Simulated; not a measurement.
Computed properties of NbSb₂

```yaml
crystal:
  lattice:
    - [5.10900, -1.81500, 0.00000]
    - [5.10900, 1.81500, 0.00000]
    - [-4.16127, 0.00000, 7.19882]
  atoms:
    - { symbol: Nb, position: [0.15220, 0.15220, 0.19040] }
    - { symbol: Nb, position: [0.84780, 0.84780, 0.80960] }
    - { symbol: Sb, position: [0.40520, 0.40520, 0.11280] }
    - { symbol: Sb, position: [0.59480, 0.59480, 0.88720] }
    - { symbol: Sb, position: [0.85260, 0.85260, 0.46540] }
    - { symbol: Sb, position: [0.14740, 0.14740, 0.53460] }
```

Atom numbers follow the list: Nb1, Nb2, Sb3, Sb4, Sb5, Sb6.

Structure: COD 2009932, as refined from experiment and not relaxed.

Spin–orbit coupling is left out, though it moves levels of the heavy atoms by tenths of an eV or more.

All numbers are computed: DFT, PBE, all-electron LAPW, scalar-relativistic; DFT, PBE, PAW with the program's default frozen-core files, scalar-relativistic.

For LAPW: a Γ-centred 10×10×5 k mesh, Fermi–Dirac smearing of 0.05 eV, basis error target 1 meV/atom, no spin polarisation. PAW takes a cutoff of 420 eV at this cell. The runs share mesh, smearing and spin set-up. Values come from LAPW unless marked.

```yaml
Density_of_states_at_the_Fermi_level_0.2_eV_bin: 0.54 states/eV per cell
Volume_per_atom: 22.25 Å³
```

Problem. Predict this quantity. Band gap.

Solution. None at this level of theory (metallic, semimetallic, or a small gap that the functional closes).

Problem. Give the computed value. Pressure at this cell.

Solution. 3.96 GPa.

Problem. Give the computed value. Largest force.

Solution. 0.119 eV/Å on Sb5.

Problem. Predict this quantity. Bader charges (from the PAW run).

Solution. Nb1 +0.81, Sb3 -0.52, Sb5 -0.29 e.

Problem. Give the computed value. Löwdin charges (with 0.29 e of the cell spilling out of the atomic basis, so their sizes and signs hang on that basis).

Solution. Nb1 -0.05, Sb3 0.06, Sb5 0.14 e.

Problem. Give the computed value. Stress xx, yy, zz (compression positive).

Solution. 4.65, 3.33, 3.90 GPa.

Time and hardware: of two timed runs behind this (inputs of 6 atoms), the shorter needed 46 s of wall time and the longer 3.8 min, on 2 threads (processor not recorded). The program was a development build.
